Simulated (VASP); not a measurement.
# NiH2O2 (P-3m1) in VASP: single point with PBE

Aim: the single point of NiH2O2 with PBE.

Program: VASP 6.6.1. These are calculated values, not measurements. Logs are shortened: lines on timing, memory, paths and dates and some standing lists are left out, and cuts for length are marked.

## 1. The crystal as given

It takes space group P-3m1 (No. 164, trigonal). The conventional cell has a = 3.152 Å, b = 3.152 Å, c = 4.644 Å, α = 90.00°, β = 90.00°, γ = 120.00°. Ni (site symmetry -3m) has 6 O at 2.08 Å as nearest neighbours. O (site symmetry 3m) is surrounded by 1 H at 1.11 Å. H (site symmetry 3m) has 1 O at 1.11 Å as nearest neighbours.

## 2. Single point, PBE

Contents of INCAR:

```
PREC = Accurate
ENCUT = 520
EDIFF = 1E-7
ISMEAR = -1
SIGMA = 0.1
LREAL = False
LASPH = True
NELM = 100
ALGO = Fast
ISIF = 2
LWAVE = False
LCHARG = False
GGA = PE
NBANDS = 20
```

Contents of KPOINTS:

```
Automatic mesh
0
Gamma
  12 12 7
```

Contents of POSCAR:

```
NiH2O2
1.0
    3.1523740000      0.0000000000      0.0000000000
   -1.5761870000      2.7300380000      0.0000000000
    0.0000000000      0.0000000000      4.6436720000
Ni O H
1 2 2
Direct
    0.0000000000      0.0000000000      0.0000000000
    0.3333000000      0.6667000000      0.2153000000
    0.6667000000      0.3333000000      0.7847000000
    0.3333000000      0.6667000000      0.4537000000
    0.6667000000      0.3333000000      0.5463000000
```

Potentials or basis: VASP PAW PBE potentials, release 64 (Ni, O, H).

The run is started by

```sh
$ cat potpaw_PBE.64/Ni/POTCAR potpaw_PBE.64/O/POTCAR potpaw_PBE.64/H/POTCAR > POTCAR
$ mpirun -np 1 vasp_std > vasp.out
```

OUTCAR:

```text
PREC = Accurate
   ENCUT = 520
   EDIFF = 1E-7
   ISMEAR = -1
   LREAL = False
   LASPH = True
   NELM = 100
   ISIF = 2
   GGA = PE

 ion  position               nearest neighbor table
   1  0.000  0.000  0.000-   2 2.08   3 2.08   3 2.08   2 2.08   3 2.08   2 2.08
   2  0.333  0.667  0.215-   4 1.11   1 2.08   1 2.08   1 2.08
   3  0.667  0.333  0.785-   5 1.11   1 2.08   1 2.08   1 2.08
   4  0.333  0.667  0.454-   2 1.11
   5  0.667  0.333  0.546-   3 1.11

  LATTYP: Found a hexagonal cell.
 ALAT       =     3.1523740000
 C/A-ratio  =     1.4730714059

  Lattice vectors:

 A1 = (   3.1523740000,   0.0000000000,   0.0000000000)
 A2 = (  -1.5761870000,   2.7300380000,   0.0000000000)
 A3 = (   0.0000000000,   0.0000000000,   4.6436720000)

Analysis of symmetry for initial positions (statically):
=====================================================================
 Subroutine PRICEL returns:
 Original cell was already a primitive cell.

 Routine SETGRP: Setting up the symmetry group for a
 hexagonal supercell.

 Subroutine GETGRP returns: Found  4 space group operations
 (whereof  4 operations were pure point group operations)
 out of a pool of 24 trial point group operations.

The static configuration has the point symmetry C_2h.

Analysis of symmetry for dynamics (positions and initial velocities):
=====================================================================
 Subroutine PRICEL returns:
 Original cell was already a primitive cell.

 Routine SETGRP: Setting up the symmetry group for a
 hexagonal supercell.

 Subroutine GETGRP returns: Found  4 space group operations
 (whereof  4 operations were pure point group operations)
 out of a pool of 24 trial point group operations.

The dynamic configuration has the point symmetry C_2h.

 Subroutine INISYM returns: Found  4 space group operations
 (whereof  4 operations are pure point group operations),
 and found     1 'primitive' translations

----------------------------------------------------------------------------------------

                                     Primitive cell

  volume of cell :      39.9639

  direct lattice vectors                    reciprocal lattice vectors
     3.152374000  0.000000000  0.000000000     0.317221243  0.183147634  0.000000000
    -1.576187000  2.730038000  0.000000000     0.000000000  0.366295268  0.000000000
     0.000000000  0.000000000  4.643672000     0.000000000  0.000000000  0.215346820

  length of vectors
     3.152374000  3.152375761  4.643672000     0.366295472  0.366295268  0.215346820

  position of ions in fractional coordinates (direct lattice)
     0.000000000  0.000000000  0.000000000
     0.333300000  0.666700000  0.215300000
     0.666700000  0.333300000  0.784700000
     0.333300000  0.666700000  0.453700000
     0.666700000  0.333300000  0.546300000

  ion indices of the primitive-cell ions
   primitive index   ion index
                 1           1
                 2           2
                 3           3
                 4           4
                 5           5

----------------------------------------------------------------------------------------

 KPOINTS: Automatic mesh

Automatic generation of k-mesh.
 Grid dimensions read from file:
 generate k-points for:   12   12    7

 Generating k-lattice:

  Cartesian coordinates                     Fractional coordinates (reciprocal lattice)
     0.026435104  0.015262303  0.000000000     0.083333333  0.000000000  0.000000000
     0.000000000  0.030524606  0.000000000     0.000000000  0.083333333  0.000000000
     0.000000000  0.000000000  0.030763831     0.000000000  0.000000000  0.142857143

  Length of vectors
     0.030524623  0.030524606  0.030763831

  Shift w.r.t. Gamma in fractional coordinates (k-lattice)
     0.000000000  0.000000000  0.000000000

 Subroutine IBZKPT returns following result:
 ===========================================

 Found    277 irreducible k-points:

 Following reciprocal coordinates:
            Coordinates               Weight
  0.000000  0.000000  0.000000      1.000000
  0.083333 -0.000000  0.000000      4.000000
 -0.083333  0.083333  0.000000      2.000000
  0.166667  0.000000  0.000000      4.000000
 -0.166667  0.166667  0.000000      2.000000
  0.250000 -0.000000  0.000000      4.000000
[... 16 lines left out ...]
 -0.083333  0.416667  0.000000      4.000000
 -0.416667  0.333333  0.000000      4.000000
 [... further k-points ...]
   k-points           NKPTS =    277   k-points in BZ     NKDIM =    277   number of bands    NBANDS=     20
   number of dos      NEDOS =    301   number of ions     NIONS =      5
   total plane-waves  NPLWV =  20736
   dimension x,y,z NGX =    24 NGY =   24 NGZ =   36
   dimension x,y,z NGXF=    48 NGYF=   48 NGZF=   72
   ions per type =               1   2   2
   NGX,Y,Z   is equivalent  to a cutoff of  12.66, 12.66, 12.89 a.u.
   NGXF,Y,Z  is equivalent  to a cutoff of  25.31, 25.31, 25.78 a.u.
 SYSTEM =  unknown system
   PREC   = accura    normal or accurate (medium, high low for compatibility)
   ISTART =      0    job   : 0-new  1-cont  2-samecut
   ICHARG =      2    charge: 1-file 2-atom 10-const
   ISPIN  =      1    spin polarized calculation?
   LNONCOLLINEAR =      F non collinear calculations
   LSORBIT =      F    spin-orbit coupling
   LASPH  =      T    aspherical Exc in radial PAW
   ENCUT  =  520.0 eV  38.22 Ry    6.18 a.u.   5.86  5.86  8.63*2*pi/ulx,y,z
   NELM   =    100;   NELMIN=  2; NELMDL= -5     # of ELM steps
   EDIFF  = 0.1E-06   stopping-criterion for ELM
   LREAL  =      F    real-space projection
   EDIFFG = 0.1E-05   stopping-criterion for IOM
   NSW    =      0    number of steps for IOM
   IBRION =     -1    ionic relax: 0-MD 1-quasi-New 2-CG
   NFREE  =      0    steps in history (QN), initial steepest desc. (CG)
   ISIF   =      2    stress and relaxation
   ISYM   =      2    0-nonsym 1-usesym 2-fastsym
   POTIM  = 0.5000    time-step for ionic-motion
   TEBEG  =    0.0;   TEEND  =   0.0 temperature during run
   PSTRESS=    0.0 pullay stress
   NELECT =      24.0000    total number of electrons
   NUPDOWN=      -1.0000    fix difference up-down
   EMIN   =  10.00;   EMAX   =-10.00  energy-range for DOS
   EFERMI =   0.00;   METHOD = LEGACY
   ISMEAR =    -1;   SIGMA  =   0.10  broadening in eV -4-tet -1-fermi 0-gaus
   EFERMI_NEDOS =   21; number of points for ismear=-14 and -15
   IALGO  =     68    algorithm
   IMIX   =      4    mixing-type and parameters
     AMIX     =   0.40;   BMIX     =  1.00
     AMIX_MAG =   1.60;   BMIX_MAG =  1.00
  volume/ion in A,a.u.               =       7.99        53.94
  Fermi-wavevector in a.u.,A,eV,Ry     =   1.381198  2.610086 25.955940  1.907708
  Thomas-Fermi vector in A             =   2.506005
   LORBIT       =      0    0 simple, 1 ext, 2 COOP (PROOUT), +10 PAW based schemes
   GGA     = PE    functional components
   LHFCALC =     F    Hartree Fock is set to
   AEXX    =    0.0000 exact exchange contribution
   IVDW    =     0    specifies the selected vdW correction
   LEPSILON=     F    determine dielectric tensor
   LRPA    =     F    only Hartree local field effects (RPA)
 non-spin polarized calculation
 RMM-DIIS sequential band-by-band and
  energy-cutoff  :      520.00
  volume of cell :       39.96
 maximum number of plane-waves:      1089
   NGX = 11   NGY = 11   NGZ = 17

 number of electron      24.0000006 magnetization

 Free energy of the ion-electron system (eV)
  ---------------------------------------------------
  ext. energy  EPLUGINS =         0.00000000
  ---------------------------------------------------
  free energy    TOTEN  =       -25.15559066 eV

  energy without entropy =      -25.03107344  energy(sigma->0) =      -25.09333205

 E-fermi :   4.1764     XC(G=0): -10.5701

 val. band max:        4.1709973130   @ k =  -0.2500   0.2500   0.1429
 cond. band min:       4.1775704257   @ k =  -0.0833   0.2500   0.0000
 fundamental gap:      0.0065731127
 Fermi energy:         4.1763602310

 k-point     1 :       0.0000    0.0000    0.0000
  band No.  band energies     occupation
      1     -16.7609      2.00000
      2     -15.3318      2.00000
      3      -5.6560      2.00000
      4      -1.3569      2.00000
      5      -1.0056      2.00000
      6      -1.0051      2.00000
[... 12 lines left out ...]
     19      18.2416      0.00000
     20      18.7038      0.00000

 k-point     2 :       0.0833   -0.0000    0.0000
  band No.  band energies     occupation
      1     -16.7148      2.00000
      2     -15.3336      2.00000
      3      -5.5779      2.00000
      4      -1.5437      2.00000
      5      -0.9830      2.00000
      6      -0.9105      2.00000
[... 12 lines left out ...]
     19      18.3821      0.00000
     20      19.3697      0.00000

 k-point     3 :      -0.0833    0.0833    0.0000
  band No.  band energies     occupation
      1     -16.7148      2.00000
      2     -15.3336      2.00000
      3      -5.5780      2.00000
      4      -1.5437      2.00000
      5      -0.9827      2.00000
      6      -0.9106      2.00000
[... 12 lines left out ...]
     19      18.3809      0.00000
     20      19.3698      0.00000

 k-point     4 :       0.1667    0.0000    0.0000
  band No.  band energies     occupation
      1     -16.5842      2.00000
      2     -15.3422      2.00000
      3      -5.3517      2.00000
      4      -1.8675      2.00000
      5      -0.9185      2.00000
      6      -0.8754      2.00000
[... 429 lines left out ...]
 k-point    23 :      -0.0833    0.4167    0.0000
  band No.  band energies     occupation
      1     -16.0367      2.00000
      2     -15.4483      2.00000
      3      -4.3037      2.00000
      4      -2.7601      2.00000
      5      -2.0905      2.00000
      6      -1.0461      2.00000
[... 12 lines left out ...]
     19      16.5706      0.00000
     20      18.0141      0.00000

 k-point    24 :      -0.4167    0.3333    0.0000
  band No.  band energies     occupation
      1     -16.0369      2.00000
      2     -15.4481      2.00000
      3      -4.3040      2.00000
      4      -2.7596      2.00000
      5      -2.0911      2.00000
      6      -1.0456      2.00000
[... 12 lines left out ...]
     19      16.5716      0.00000
     20      18.0153      0.00000

 [... further k-points ...]
[... 5 lines left out ...]
  --------------------------------------------------------------------------------------
  -------------------------------------------------------------------------------------
  Total        0.1134178      0.1139150     -8.1908715      0.0004305     -0.0002224      0.0003852
  in kB        4.5469892      4.5669228   -328.3769982      0.0172572     -0.0089171      0.0154441
  external PRESSURE =    -106.4210287 kB  Pullay stress =       0.0000000 kB

 VOLUME and BASIS-vectors are now :
 -----------------------------------------------------------------------------
  energy-cutoff  :      520.00
  volume of cell :       39.96
      direct lattice vectors                 reciprocal lattice vectors
     3.152374000  0.000000000  0.000000000     0.317221243  0.183147634  0.000000000
    -1.576187000  2.730038000  0.000000000     0.000000000  0.366295268  0.000000000
     0.000000000  0.000000000  4.643672000     0.000000000  0.000000000  0.215346820

 POSITION                                       TOTAL-FORCE (eV/Angst)
 -----------------------------------------------------------------------------------
      0.00000      0.00000      0.00000        -0.000000      0.000000     -0.000000
     -0.00016      1.82012      0.99978         0.000309     -0.000178      2.935295
      1.57634      0.90992      3.64389        -0.000309      0.000178     -2.935295
     -0.00016      1.82012      2.10683         0.000100     -0.000058     -3.323935
      1.57634      0.90992      2.53684        -0.000100      0.000058      3.323935
 -----------------------------------------------------------------------------------
    total drift:                                0.000000      0.000000     -0.000000

  FREE ENERGIE OF THE ION-ELECTRON SYSTEM (eV)
  ---------------------------------------------------
  free  energy   TOTEN  =       -25.1555906600 eV

  energy  without entropy=      -25.0310734450  energy(sigma->0) =      -25.09333205
```

Run time: 82 s. Hardware: 1 thread of Intel Xeon 6975P-C (Granite Rapids), shared host; peak memory 0.32 GiB.

Results:

| Quantity | Value |
| --- | --- |
| Free energy | -25.1556 eV |
| Pressure | -10.6 GPa |
| Largest force | 3.324 eV/Å |
| Band gap on the k mesh | none (metal or under the smearing width) |

Forces in eV/Å, atoms in the order of the input:
```
Ni   0.000  0.000  0.000
O    0.000  0.000  2.935
O    0.000  0.000 -2.935
H    0.000  0.000 -3.324
H    0.000  0.000  3.324
```

Levels at points of the mesh, in eV from the Fermi level:
| k point | band 10 | band 11 | band 12 | band 13 | band 14 | band 15 |
| --- | --- | --- | --- | --- | --- | --- |
| (0.00, 0.00, 0.00) | -1.49 | -1.30 | 0.41 | 0.41 | 0.63 | 4.95 |
| (0.50, 0.00, 0.00) | -1.20 | -1.15 | -0.35 | 0.44 | 4.17 | 5.71 |
| (0.50, 0.50, 0.00) | -1.20 | -1.15 | -0.35 | 0.44 | 4.17 | 5.71 |

Caveat: the run has no spin polarisation; semilocal functionals often make such compounds metallic where correlation or magnetic order opens a gap, which also shifts bond lengths; forces of over 1 eV/Å show positions far from the minimum, so gaps and moduli don't describe the material at rest. With open d or f shells a metallic result of PBE can be an artefact of self-interaction; +U or a hybrid may open a gap.
